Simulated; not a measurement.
**TaGa3: projected DOS by orbital**

```
CELL_PARAMETERS angstrom
-1.89800 1.89800 4.35200
1.89800 -1.89800 4.35200
1.89800 1.89800 -4.35200
ATOMIC_POSITIONS crystal
Ta 0.00000 0.00000 0.00000
Ga 0.75000 0.25000 0.50000
Ga 0.25000 0.75000 0.50000
Ga 0.50000 0.50000 0.00000
```

Atoms are numbered in the order listed.

The cell is COD entry 1522718, as deposited and not checked against the literature; nothing was relaxed.

Spin–orbit coupling is left out, though it moves levels of the heavy atoms by tenths of an eV or more.

Computed with DFT, PBE, all-electron LAPW, scalar-relativistic.

Sampling and basis: a Γ-centred 14×14×14 k mesh, Fermi–Dirac smearing of 0.05 eV, basis error target 1 meV/atom, no spin polarisation.

States per eV for one atom of each kind, in 0.4 eV bins named by their centres, from the Fermi level, projected on a minimal set of Löwdin-orthogonalised atomic shells; orbitals are real harmonics on the Cartesian axes, equal curves share a column, and empty bins are left out, as is all above 7.3 eV, near the top of the computed bands.

Ta1 5d:

```
# E all dz2 dxz=dyz dx2-y2 dxy
-10.7 0.01 0.00 0.00 0.00 0.00
-10.3 0.02 0.00 0.00 0.00 0.00
-9.9 0.03 0.00 0.01 0.00 0.01
-9.5 0.04 0.01 0.01 0.00 0.01
-9.1 0.06 0.01 0.01 0.00 0.02
-8.7 0.09 0.02 0.01 0.00 0.04
-8.3 0.15 0.02 0.02 0.01 0.07
-7.9 0.12 0.02 0.03 0.01 0.04
-7.5 0.12 0.03 0.03 0.01 0.02
-7.1 0.14 0.03 0.04 0.02 0.02
-6.7 0.16 0.03 0.04 0.03 0.03
-6.3 0.24 0.03 0.06 0.05 0.06
-5.9 0.24 0.03 0.04 0.05 0.06
-5.5 0.24 0.05 0.04 0.06 0.05
-5.1 0.19 0.05 0.02 0.06 0.03
-4.7 0.23 0.06 0.03 0.06 0.04
-4.3 0.40 0.06 0.07 0.10 0.10
-3.9 0.39 0.06 0.05 0.12 0.10
-3.5 0.43 0.06 0.06 0.14 0.10
-3.1 0.66 0.11 0.10 0.17 0.16
-2.7 1.26 0.20 0.18 0.19 0.51
-2.3 1.23 0.23 0.29 0.17 0.24
-1.9 1.25 0.43 0.26 0.16 0.14
-1.5 1.13 0.36 0.25 0.08 0.19
-1.1 0.73 0.13 0.22 0.01 0.15
-0.7 0.64 0.04 0.23 0.01 0.13
-0.3 0.54 0.01 0.19 0.02 0.12
0.1 0.50 0.08 0.13 0.10 0.07
0.5 1.05 0.35 0.07 0.40 0.17
0.9 1.09 0.28 0.08 0.49 0.17
1.3 1.67 0.34 0.15 0.90 0.12
1.7 1.55 0.20 0.28 0.67 0.13
2.1 0.98 0.12 0.29 0.15 0.14
2.5 0.66 0.10 0.17 0.06 0.16
2.9 0.84 0.16 0.21 0.08 0.19
3.3 0.85 0.19 0.23 0.08 0.12
3.7 0.56 0.20 0.12 0.04 0.09
4.1 0.44 0.14 0.11 0.02 0.07
4.5 0.51 0.10 0.13 0.03 0.13
4.9 0.40 0.07 0.08 0.03 0.14
5.3 0.38 0.07 0.09 0.03 0.12
5.7 0.20 0.04 0.05 0.03 0.04
6.1 0.27 0.04 0.07 0.04 0.06
6.5 0.22 0.03 0.05 0.03 0.06
6.9 0.18 0.03 0.04 0.03 0.04
```

Ga2 4p:

```
# E all pz px=py
-11.9 0.02 0.01 0.01
-11.5 0.04 0.01 0.01
-11.1 0.05 0.01 0.02
-10.7 0.07 0.01 0.03
-10.3 0.08 0.01 0.03
-9.9 0.09 0.01 0.04
-9.5 0.12 0.03 0.05
-9.1 0.13 0.03 0.05
-8.7 0.14 0.04 0.05
-8.3 0.18 0.05 0.06
-7.9 0.13 0.04 0.05
-7.5 0.12 0.03 0.04
-7.1 0.12 0.04 0.04
-6.7 0.12 0.05 0.04
-6.3 0.13 0.06 0.04
-5.9 0.12 0.05 0.03
-5.5 0.12 0.06 0.03
-5.1 0.12 0.04 0.04
-4.7 0.18 0.05 0.07
-4.3 0.26 0.12 0.07
-3.9 0.20 0.10 0.05
-3.5 0.24 0.12 0.06
-3.1 0.37 0.16 0.10
-2.7 0.48 0.19 0.15
-2.3 0.52 0.19 0.17
-1.9 0.43 0.16 0.14
-1.5 0.26 0.08 0.09
-1.1 0.14 0.03 0.06
-0.7 0.09 0.01 0.04
-0.3 0.05 0.00 0.02
0.1 0.05 0.01 0.02
0.5 0.19 0.03 0.08
0.9 0.18 0.03 0.07
1.3 0.19 0.04 0.08
1.7 0.24 0.05 0.09
2.1 0.18 0.06 0.06
2.5 0.10 0.03 0.03
2.9 0.18 0.04 0.07
3.3 0.18 0.05 0.07
3.7 0.18 0.05 0.07
4.1 0.23 0.07 0.08
4.5 0.37 0.10 0.13
4.9 0.34 0.13 0.11
5.3 0.42 0.16 0.13
5.7 0.29 0.09 0.10
6.1 0.37 0.15 0.11
6.5 0.35 0.14 0.10
6.9 0.38 0.14 0.12
```

Ga4 4p:

```
# E all pz px=py
-11.9 0.02 0.01 0.01
-11.5 0.04 0.02 0.01
-11.1 0.06 0.03 0.01
-10.7 0.07 0.04 0.02
-10.3 0.09 0.06 0.02
-9.9 0.09 0.05 0.02
-9.5 0.09 0.05 0.02
-9.1 0.08 0.04 0.02
-8.7 0.09 0.04 0.02
-8.3 0.10 0.06 0.02
-7.9 0.09 0.06 0.01
-7.5 0.10 0.06 0.02
-7.1 0.12 0.06 0.03
-6.7 0.17 0.05 0.06
-6.3 0.25 0.04 0.10
-5.9 0.17 0.03 0.07
-5.5 0.15 0.03 0.06
-5.1 0.12 0.02 0.05
-4.7 0.16 0.03 0.06
-4.3 0.36 0.08 0.14
-3.9 0.29 0.05 0.12
-3.5 0.31 0.04 0.13
-3.1 0.39 0.05 0.17
-2.7 0.55 0.05 0.25
-2.3 0.27 0.05 0.11
-1.9 0.17 0.05 0.06
-1.5 0.12 0.03 0.05
-1.1 0.07 0.01 0.03
-0.7 0.05 0.00 0.02
-0.3 0.04 0.00 0.02
0.1 0.09 0.00 0.04
0.5 0.37 0.13 0.12
0.9 0.25 0.08 0.08
1.3 0.30 0.11 0.09
1.7 0.47 0.29 0.09
2.1 0.41 0.28 0.06
2.5 0.31 0.14 0.08
2.9 0.35 0.16 0.10
3.3 0.36 0.14 0.11
3.7 0.23 0.10 0.06
4.1 0.22 0.10 0.06
4.5 0.33 0.13 0.10
4.9 0.32 0.08 0.12
5.3 0.34 0.11 0.12
5.7 0.19 0.06 0.07
6.1 0.32 0.12 0.10
6.5 0.32 0.12 0.10
6.9 0.30 0.13 0.09
```

Ta1 6s:

```
# E all
-12.3 0.02
-11.9 0.05
-11.5 0.05
-11.1 0.05
-10.7 0.05
-10.3 0.04
-9.9 0.03
-9.5 0.04
-9.1 0.03
-8.7 0.03
-8.3 0.03
-7.9 0.02
-7.5 0.02
-7.1 0.03
-6.7 0.04
-6.3 0.04
-5.9 0.03
-5.5 0.03
-5.1 0.03
-4.7 0.04
-4.3 0.06
-3.9 0.04
-3.5 0.03
-3.1 0.03
-2.7 0.02
-2.3 0.02
-1.9 0.02
-1.5 0.01
-1.1 0.01
0.1 0.03
0.5 0.12
0.9 0.12
1.3 0.15
1.7 0.12
2.1 0.10
2.5 0.08
2.9 0.10
3.3 0.09
3.7 0.12
4.1 0.15
4.5 0.14
4.9 0.10
5.3 0.10
5.7 0.08
6.1 0.14
6.5 0.10
6.9 0.10
```

Ga2 4s:

```
# E all
-12.3 0.02
-11.9 0.04
-11.5 0.05
-11.1 0.07
-10.7 0.08
-10.3 0.09
-9.9 0.10
-9.5 0.10
-9.1 0.10
-8.7 0.09
-8.3 0.10
-7.9 0.09
-7.5 0.10
-7.1 0.11
-6.7 0.13
-6.3 0.22
-5.9 0.15
-5.5 0.12
-5.1 0.08
-4.7 0.09
-4.3 0.09
-3.9 0.07
-3.5 0.06
-3.1 0.05
-2.7 0.04
-2.3 0.03
-1.9 0.02
-1.5 0.02
-1.1 0.01
-0.3 0.01
0.1 0.04
0.5 0.22
0.9 0.13
1.3 0.12
1.7 0.20
2.1 0.21
2.5 0.18
2.9 0.19
3.3 0.22
3.7 0.14
4.1 0.08
4.5 0.07
4.9 0.07
5.3 0.07
5.7 0.05
6.1 0.07
6.5 0.05
6.9 0.05
```

Ga4 4s:

```
# E all
-12.3 0.02
-11.9 0.04
-11.5 0.05
-11.1 0.06
-10.7 0.07
-10.3 0.07
-9.9 0.08
-9.5 0.11
-9.1 0.13
-8.7 0.17
-8.3 0.23
-7.9 0.15
-7.5 0.10
-7.1 0.10
-6.7 0.10
-6.3 0.13
-5.9 0.14
-5.5 0.13
-5.1 0.10
-4.7 0.10
-4.3 0.08
-3.9 0.08
-3.5 0.07
-3.1 0.08
-2.7 0.09
-2.3 0.08
-1.9 0.06
-1.5 0.04
-1.1 0.02
-0.7 0.01
0.1 0.01
0.5 0.08
0.9 0.06
1.3 0.05
1.7 0.13
2.1 0.12
2.5 0.10
2.9 0.13
3.3 0.10
3.7 0.10
4.1 0.11
4.5 0.16
4.9 0.16
5.3 0.16
5.7 0.07
6.1 0.12
6.5 0.09
6.9 0.07
```

The run behind this (4 atoms in its input) took 3.8 min of wall time on one thread of Intel Xeon Platinum 8488C (Sapphire Rapids), with a peak memory of 2 GiB. Command: `dft run input.yaml --threads 1 --pin off --max-ram 4096MiB --backend cpu --events-out ev --progress --plain --runs-dir out`. The host was shared, and the program was a development build.
